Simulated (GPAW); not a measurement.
BaGaGeH in GPAW: convergence with bands over the usual count

Input of the first run (bands over the usual count 0.72); the others differ in this setting and in those tied to it:

run.py

```python
from ase.dft.bandgap import bandgap
from ase.io import read, write
from ase.units import GPa
from gpaw import GPAW, PW

atoms = read('POSCAR')

calc = GPAW(mode=PW(600),
            xc='PBE',
            kpts={'size': (6, 6, 4), 'gamma': True},
            occupations={'name': 'fermi-dirac', 'width': 0.05},
            nbands=14,
            convergence={'density': 1e-05, 'energy': 1e-05},
            maxiter=100,
            txt='gpaw.txt')
atoms.calc = calc
energy = atoms.get_potential_energy()
forces = atoms.get_forces()
stress = atoms.get_stress()
calc.write('gs.gpw')
write('result.traj', atoms)
print(f'Energy: {energy:.6f} eV')
print('Forces (eV/A):')
print(forces.round(4))
print('Stress (GPa):', (stress / GPa).round(3))
print('Fermi level:', round(calc.get_fermi_level(), 4), 'eV')
print(f'Gap: {bandgap(calc)[0]:.4f} eV, direct: {bandgap(calc, direct=True)[0]:.4f} eV')
```

Contents of POSCAR:

```
BaGaGeH
1.0
    4.3344000000      0.0000000000      0.0000000000
   -2.1672000000      3.7537005102      0.0000000000
    0.0000000000      0.0000000000      5.1895000000
Ba Ge Ga H
1 1 1 1
Direct
    0.0000000000      0.0000000000      0.0000000000
    0.3333333333      0.6666666667      0.4437000000
    0.6666666667      0.3333333333      0.5432000000
    0.6666666667      0.3333333333      0.8730000000
```

Potentials or basis: GPAW PAW data sets (gpaw-data 1.2.1), pw.

Command:

```console
$ OMP_NUM_THREADS=1 python run.py
```

Hardware: 1 thread of Arm Neoverse V1, with other jobs on the host.

| bands over the usual count | energy less the tightest run, at zero smearing (meV/atom) | SCF cycles | CPU time (s) | peak memory (GiB) |
| --- | --- | --- | --- | --- |
| 0.72 | 0.00 | 11 | 18 | 0.19 |
| 0.8 | 0.00 | 10 | 19 | 0.19 |
| 0.9 | 0.00 | 10 | 21 | 0.19 |
| 1 | 0.00 | 10 | 23 | 0.19 |
| 1.3 | 0.00 | 11 | 32 | 0.2 |
| 1.7 | 0.00 | 10 | 40 | 0.21 |
| 2.5 | 0.00 | 12 | 62 | 0.23 |

Against the tightest run, the energy stays within 1 meV/atom from 0.72 on. The tightest run that finished is the yardstick and may itself not be fully converged.

Caveat, for the tightest run too: spin-orbit coupling is left out, which moves the levels of the heavy elements.
